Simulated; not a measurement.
Calculated Ta-181 nuclear quadrupole resonance for Ta₂Cd₂O₇

Cell: a structure deposited in the COD, its atoms then relaxed with PBE in this cell.

Space group Fd-3m:1 (No. 227); a = 10.3800 Å.

| site | Wyckoff | site symmetry | x | y | z |
| --- | --- | --- | --- | --- | --- |
| Ta | 16d | .-3m | 0.1250 | 0.1250 | 0.6250 |
| Cd | 16c | .-3m | 0.6250 | 0.6250 | 0.1250 |
| O9 | 8a | -43m | 0.5000 | 0.5000 | 0.0000 |
| O11 | 48f | 2.mm | 0.1938 | 0.5000 | 0.0000 |

One atom of each set is listed; the run and its k-mesh use a cell of 22 atoms with edges of 7.34, 7.34, 7.34 Å.

All values are calculated (DFT, PBE, plane waves and PAW, scalar-relativistic, 420 eV cutoff, Γ-centred 4×4×4 k-points, Fermi–Dirac smearing 0.01 eV), not measured.

Ta-181: I = 7/2, Q = 3170 mb (year-2017 value). Static lattice, zero field.

Task: The simulated lines lie at 51.9, 103.8, 155.7 MHz. What are |C_Q|, η and |V_zz| at Ta?

Result: For I = 7/2 and η = 0 the lines are |C_Q|/14 times 1, 2 and 3; η shifts the lowest up most. Here |C_Q| = 726 MHz, η = 0.00 and |V_zz| = 9.48 × 10²¹ V/m². The calculation gives V_zz positive; the lines don't show the sign. The site has 6 O at 1.97 Å.

An axis of threefold or higher order runs through Ta, so V_zz lies along it and η is zero.

At this cell the PBE pressure is 6 GPa, so with PBE the cell would grow if it were relaxed. Without spin–orbit coupling the gradients at and beside Ta can be off by some per cent, at some sites by more. With these PAW files V_zz is typically within 2 to 3 % of all-electron values, but misses above 10 % occur on Ta.

The run behind this (22 atoms in its input) took 37 s of wall time on 4 threads of Arm Neoverse N1, with a peak memory of 1.2 GiB. The command was `dft run input.yaml --threads 4 --pin off --max-ram 8192MiB --backend cpu --events-out ev --progress --plain --runs-dir out`. The host was shared, and the program was a development build.
